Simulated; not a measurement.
Density of states of Rb2S (Fm-3m, a = 7.832 Å, b = 7.832 Å, c = 7.832 Å, α = 90.00°, β = 90.00°, γ = 90.00°), in states per eV and primitive cell, averaged over bins of 0.3 eV. Computed with DFT PBE, scalar-relativistic, plane waves, PAW.

Settings: cutoff 420 eV, Γ-centred mesh 6×6×6 on the computed 3-atom cell, Gaussian smearing of 0.02 eV; no spin polarisation.

The cell is relaxed at this level. The states (both spins) are summed by tetrahedra on a 9×9×9 mesh at the self-consistent density. Energies are bin centres; the table starts no lower than −8 eV and ends at 6 eV, or lower where the solved bands end.

The gap is 1.96 eV at this level, with the zero inside it.

```csv
E − E_F (eV),total,S 3p,Rb 5s,S 3s,Rb 4p
-1.60,4.82,3.83,0.79,0.03,0.04
-1.30,8.66,7.75,0.54,0.01,0.11
-1.00,6.52,6.17,0.06,0.00,0.09
-0.70,0.00,0.00,0.00,0.00,0.00
-0.40,0.00,0.00,0.00,0.00,0.00
-0.10,0.00,0.00,0.00,0.00,0.00
0.20,0.00,0.00,0.00,0.00,0.00
0.50,0.00,0.00,0.00,0.00,0.00
0.80,0.00,0.00,0.00,0.00,0.00
1.10,0.04,0.00,0.03,0.01,0.00
1.40,0.13,0.01,0.09,0.02,0.00
1.70,0.22,0.02,0.15,0.03,0.00
2.00,0.33,0.04,0.23,0.04,0.01
2.30,1.73,0.11,0.52,0.05,0.01
2.60,3.73,0.32,1.48,0.08,0.04
2.90,0.50,0.06,0.27,0.01,0.01
3.20,0.00,0.00,0.00,0.00,0.00
3.50,0.81,0.02,0.12,0.02,0.00
3.80,5.41,0.18,1.84,0.12,0.03
4.10,2.79,0.11,0.68,0.02,0.01
4.40,5.11,0.26,1.37,0.01,0.01
4.70,3.65,0.05,0.64,0.01,0.00
5.00,1.95,0.02,0.23,0.00,0.00
```

The columns after the total are the main Löwdin projections on the occupied valence shells of the potentials; 1 other is left out. The rest of the total lies in those, in shells that are empty in the free atom, which aren't projected, and between the atoms.

Cost: 1 run of about 0.42 core-minutes, on Intel Xeon Platinum 8488C (Sapphire Rapids) (shared hosts).